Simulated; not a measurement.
Gradients around a point defect in GaP with Sb replacing P

Defect: Sb replacing P, neutral cell, 54 atoms; a supercell of GaP (zinc blende type, F-43m) built from a COD entry, with the ions relaxed around the defect (PBE).

```cif
data_Ga27SbP26
_symmetry_space_group_name_H-M 'F-43m'
_symmetry_Int_Tables_number 216
_cell_length_a 16.3515
_cell_length_b 16.3515
_cell_length_c 16.3515
_cell_angle_alpha 90.000
_cell_angle_beta 90.000
_cell_angle_gamma 90.000
loop_
_atom_site_label
_atom_site_type_symbol
_atom_site_symmetry_multiplicity
_atom_site_Wyckoff_symbol
_atom_site_fract_x
_atom_site_fract_y
_atom_site_fract_z
Ga1 Ga 16 e 0.4105 0.0895 0.4105
Ga3 Ga 24 g 0.7500 0.0833 0.7500
Ga5 Ga 48 h 0.7502 0.9168 0.5832
Ga14 Ga 4 d 0.7500 0.7500 0.7500
Ga18 Ga 16 e 0.0834 0.5834 0.9166
Sb Sb 4 a 0.5000 0.0000 0.5000
P29 P 48 h 0.6681 0.9998 0.6681
P32 P 16 e 0.8334 0.8334 0.6666
P36 P 16 e 0.1668 0.6668 0.8332
P42 P 24 f 0.0000 0.6665 0.0000
```

One atom of each set is listed; the run and its k-mesh use a cell of 54 atoms with edges of 11.56, 11.56, 11.56 Å.

All values are calculated (DFT, PBE, plane waves and PAW, scalar-relativistic, 420 eV cutoff, Γ-centred 2×2×2 k-points, Fermi–Dirac smearing 0.01 eV), not measured.

C_Q = eQV_zz/h, which is 24.18 MHz for Q = 1 b and V_zz = 10²¹ V/m²; η = (V_xx − V_yy)/V_zz.

Moments used: Q(121Sb) = -543.0 mb; Q(69Ga) = 171.0 mb. A dash for C_Q marks nuclei without such a moment.

Problem. What gradients do the nuclei at and around the defect feel?

Solution. The run is not spin-polarised.

| site | atoms alike | distance (Å) | V_zz (10²¹ V/m²) | η | C_Q (MHz) |
| --- | --- | --- | --- | --- | --- |
| Sb | 1 | 0.00 | 0.00 | – | 0 |
| Ga1 | 4 | 2.54 | 0.31 | 0.00 | 1.27 |
| P29 | 12 | 3.89 | -1.03 | 0.21 | – |
| Ga5 | 12 | 4.52 | 0.21 | 0.62 | 0.862 |
| P42 | 6 | 5.45 | 0.015 | 0.08 | – |
| Ga3 | 6 | 5.94 | 0.94 | 0.09 | 3.89 |
| P32 | 4 | 6.68 | 0.031 | 0.00 | – |
| P36 | 4 | 6.68 | 0.093 | 0.00 | – |
| Ga18 | 4 | 7.08 | -0.069 | 0.00 | -0.286 |
| Ga14 | 1 | 7.08 | 0.00 | – | 0 |

In the pure host every site is cubic and has no gradient, so all of these come from the defect and its images; values under about 0.05 can also be noise of the relaxation.

The impurity has 4 Ga at 2.54 Å.

The defect repeats with the cell of 54 atoms, so it feels its images. Ga3, P32, P36, Ga18 and Ga14 lie about as near to a second image as to the first, so V_zz and η there (zeros too) aren't those beside a lone defect. The relaxation keeps the site symmetry -43m of the start, so the impurity can't leave its site; a start off the site could end lower. Without spin–orbit coupling (the program notes it for Sb) the gradients can shift by some per cent, and by up to a factor of two, as the program warns.

Cost: a run of the calculation behind this (54 atoms in its input) took 98 s on 4 threads of Arm Neoverse V1, with a peak memory of 5.2 GiB. Launch command: `dft run input.yaml --threads 4 --pin off --max-ram 8192MiB --backend cpu --events-out ev --progress --plain --runs-dir out`. The machine was shared with other jobs. The program was a development build.
